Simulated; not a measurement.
# TiB: how the settings move a single-point run

How sensitive is a single-point run of TiB to its settings? A reference run comes first, then one run with altered input.

Method: reference: DFT, PBE, all-electron PAW with datasets made for the crystal, scalar-relativistic.

1 further run of the same task is left out (it didn't finish). Runs told in other sessions of the task aren't counted.

**1. Starting point**

It takes space group R3m (No. 160, trigonal). The conventional cell has a = 2.971 Å, b = 2.971 Å, c = 7.278 Å, α = 90.00°, β = 90.00°, γ = 120.00°. Ti (site symmetry 3m) is surrounded by 4 B at 1.79 to 1.83 Å. B (site symmetry 3m) is surrounded by 4 Ti at 1.79 to 1.83 Å.

As a file:

```cif
data_structure
_symmetry_space_group_name_H-M 'P 1'
_symmetry_Int_Tables_number 1
_cell_length_a 2.9713
_cell_length_b 2.9713
_cell_length_c 2.9713
_cell_angle_alpha 60.000
_cell_angle_beta 60.000
_cell_angle_gamma 60.000
_cell_volume 18.55
loop_
_atom_site_label
_atom_site_type_symbol
_atom_site_fract_x
_atom_site_fract_y
_atom_site_fract_z
_atom_site_occupancy
Ti1 Ti 0.75412 0.75412 0.75412 1
B1 B 0.00000 0.00000 0.00000 1
```

**2. Reference**

input.yaml reads:

```yaml
crystal:
  lattice:
    - [0.0, 2.101, 2.101]
    - [2.101, 0.0, 2.101]
    - [2.101, 2.101, 0.0]
  atoms:
    - { symbol: Ti, position: [0.7541220847, 0.7541220847, 0.7541220847] }
    - { symbol: B, position: [0.0, 0.0, 0.0] }
kpoints:
  mp_grid: { grid: [13, 13, 13] }
scf:
  occupations: { method: fermi_dirac, width: 0.05 }
hamiltonian:
  xc: pbe
  pseudopotentials: { kind: all_electron, datasets: crystal }
output:
  forces: true
  stress: true
  eigenvalues: true
  efg: { contact_densities: true }
```

Run with:

```bash
dft run input.yaml --threads 1 --pin off --max-ram 2048MiB --backend cpu --events-out ev --progress --plain --runs-dir out
```

**3. Variant: mp_grid.grid [9, 9, 9]**

input.yaml: that of step 2 with these lines changed.

```diff
@@ -9,3 +9,3 @@
 kpoints:
-  mp_grid: { grid: [13, 13, 13] }
+  mp_grid: { grid: [9, 9, 9] }
 scf:
```

**Question.** What will these runs give? Wanted: for each run, ending; energy change; pressure; gap; force.

The runs gave:

```csv
run,ending,energy change,pressure (GPa),gap (eV),force (eV/Å),cycles,time
reference,converged,0,120.0,0.00,0.67,8,31 s
"1: mp_grid.grid [9, 9, 9]",converged,-0.8 meV/atom,119.9,0.00,0.67,8,12 s
```

Residual by cycle in the longest SCF loop of each run; runs are numbered as in the table. The quantity is the density residual dr2, in eV.

```csv
cycle,reference,run 1
1,5.09,5.13
2,0.742,0.743
3,0.00578,0.00573
4,0.0128,0.0129
5,0.00143,0.00146
6,6.5e-6,7.1e-6
7,1.4e-6,1.5e-6
8,3.4e-8,4.3e-8
```

Changing the k-point mesh moves the energy by -0.8 meV/atom. Sampling errors of the energy have no fixed sign. Cost: 12 s against 31 s. The structure is not at rest: the sound run finds 120 GPa, so these are no properties of the relaxed crystal. The reference has no spin polarisation; with Ti present, a magnetic state may lie lower.

Hardware used for the timed runs behind this: one thread of Arm Neoverse V2. The hosts were shared, and the program was a development build.
